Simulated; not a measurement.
Runs of the program on Sb. The structure is trigonal, space group R-3m (No. 166). The conventional cell has a = 4.308 Å, b = 4.308 Å, c = 11.274 Å, α = 90.00°, β = 90.00°, γ = 120.00°. Sb (site symmetry 3m) has 3 Sb at 2.91 Å as nearest neighbours.

```csv
task,level,potentials or basis,spin,fixed moment (μB),cell,k mesh,cutoff (eV),smearing,basis error allowed,other keys,mesh quality,gap on the mesh (eV),pressure (GPa),moment (μB),V0 of scaled cells (Å³/atom),B0 (GPa),largest force (eV/Å)
phonons,BLYP+D3(BJ),"all-electron LAPW, inner shells corrected to Dirac's equation","collinear, ferromagnetic start",-,as given,8 × 8 × 8,220,cold 0.01 eV,0.001 eV/atom,basis.ecutwfc = 220,not flagged,none,-,0.00,-,-,(c)
projected density of states,PBEsol-PBE,"all-electron LAPW, non-relativistic",off,-,as given,8 × 8 × 8,211,fixed,0.002 eV/atom,-,not flagged,-,-0.5,-,-,-,0.24
single point,PBE,"all-electron LAPW, scalar-relativistic",off,-,as given,3 × 3 × 3,212,fermi-dirac 0.03 eV,0.002 eV/atom,-,coarse,1.28,3.5,-,-,-,0.11
single point,PBE,"all-electron LAPW, scalar-relativistic",off,-,as given,3 × 3 × 3,201,fermi-dirac 0.04 eV,0.003 eV/atom,-,coarse,1.28,3.5,-,-,-,0.11
equation of state,r2SCAN+D3(BJ)+ATM,"all-electron LAPW, inner shells corrected to Dirac's equation",off,-,as given,8 × 8 × 8,-,fixed,0.0005 eV/atom,-,not flagged,-,-,-,(b),57,-
relaxation of cell and atoms,PBEsol,"all-electron LAPW, point nuclei","non-collinear, antiferromagnetic start",-,relaxed,6 × 6 × 6,-,cold 0.05 eV,0.0005 eV/atom,-,not flagged,-,0.0,0.00,-,-,-
equation of state,r2SCAN-PBE,"all-electron LAPW, scalar-relativistic","collinear, random start",1.0,as given,8 × 8 × 8,-,gaussian 0.01 eV,0.001 eV/atom,-,not flagged,-,-,-,(a),58,-
```

Task: Estimate the missing entries.

Result: (a) 30.76; (b) 30.60; (c) 0.12.

Caveats: some runs use coarse meshes; spin-orbit coupling is left out, which moves the levels of the heavy elements (some runs); the program listed the state as in doubt (some runs); an odd mesh through Γ misses points on the zone boundary, where band edges often lie (some runs); the cell was scaled at fixed shape and fractional positions, which overstates the stiffness of a crystal with free parameters, most of all of layers and chains (some runs); pairwise dispersion overbinds metals, which lowers pressure and volume (some runs); relativity is left out, which matters for the heavier elements (some runs); the starting moments weren't kept (some runs).

A k mesh can miss the band edges, and the runs leave out spin-orbit coupling on Sb.

A gap of «none» marks a metal or a gap under the smearing width.

Run times: 7 timed runs behind this needed 1.1 s to 4.7 min of wall time each (median 70 s), on one thread of AMD EPYC 9R45 (Zen 5) or Intel Xeon Platinum 8259CL (Skylake/Cascade Lake). Of these: PBE single point (2 runs, 2 atoms), 1.1 to 3.2 s each; BLYP+D3(BJ) phonon run, 2.7 min; PBEsol cell relaxation (2 atoms), 3.2 min; r2SCAN-PBE equation of state (2 atoms), 4.7 min. The times give a sense of scale, and aren't a controlled comparison. The hosts were shared with other jobs. The program was a development build.
